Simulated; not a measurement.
Runs of the program on N. Symmetry: P6_3/mmc, No. 194, hexagonal system. The conventional cell has a = 2.519 Å, b = 2.519 Å, c = 2.446 Å, α = 90.00°, β = 90.00°, γ = 120.00°. Around N (site symmetry -6m2) lie 6 N at 1.90 Å. The real solid is made of molecules; this cell is a model form.

```tsv
task	level	potentials or basis	spin	k mesh	cutoff (eV)	smearing	screening (1/Å)	share of exact exchange	points for each segment of the path	mesh quality	gap on the mesh (eV)	pressure (GPa)
single point	HSE06 form with a typed share of exact exchange	built-in PAW	off	6 × 6 × 6	420	fermi-dirac 0.05 eV	0.4	0.25	-	coarse	none	-
projected density of states	PBEsol	JTH PAW	off	12 × 12 × 11	1320	fermi-dirac 0.1 eV	-	-	-	not flagged	none	(a)
single point	LDA	built-in PAW	off	12 × 12 × 11	420	gaussian 0.02 eV	-	-	-	not flagged	none	-7.1
band structure	HSE03+D3(BJ)	JTH PAW	off	8 × 8 × 7	1320	fermi-dirac 0.1 eV	-	-	4	coarse	none	-
ladder of functionals	BLYP	built-in PAW earlier set	collinear, antiferromagnetic start	12 × 12 × 11	900	cold 0.01 eV	-	-	-	not flagged	none	25.7
single point	LC-wPBE+D3(BJ)	built-in PAW	off	7 × 7 × 6	420	methfessel-paxton 0.05 eV	-	-	-	coarse	none	-
single point	HSE06 form with a typed share of exact exchange	built-in PAW	off	6 × 6 × 6	420	fermi-dirac 0.05 eV	0.1	0.25	-	coarse	none	-
projected density of states	BLYP+D4	built-in PAW	off	12 × 12 × 11	420	fixed	-	-	-	not flagged	none	34.9
```

Alike in all rows: cell as given.

Estimate the missing entries.

(a) -1.2.

Caveats: some runs use coarse meshes; the PAW data sets come from PBE, with cores solved anew for the run's functional, which leaves a small shift of forces and pressure (some runs); pairwise dispersion overbinds metals, which lowers pressure and volume (some runs); the potentials were made for another functional, which shifts forces and pressure (some runs); so large a pressure means that the cell lies far from this level's equilibrium, or that cutoff or potentials fall short (some runs); the pressure on the cell as given is tens of GPa (some runs).

A k mesh can miss the band edges.

A gap of «none» marks a metal or a gap under the smearing width.

Not every run made on this cell is shown here.

Cost: 8 timed runs behind this (inputs of 2 atoms) took 1.5 s to 7.5 min of wall time each (median 9.2 s), on 1 to 2 threads of various Arm Neoverse and Intel Xeon processors. Among them: LDA single point, 1.5 s on one thread; LC-wPBE+D3(BJ) single point, 11 s on one thread; HSE03+D3(BJ) band structure, 7.5 min on one thread. Launch command of the longest: `dft run input.yaml --threads 1 --pin off --max-ram 2560MiB --backend cpu --events-out ev --progress --plain --runs-dir out`. The times give a sense of scale, and aren't a controlled comparison. The hosts were shared, so the times are rough. The program was a development build.
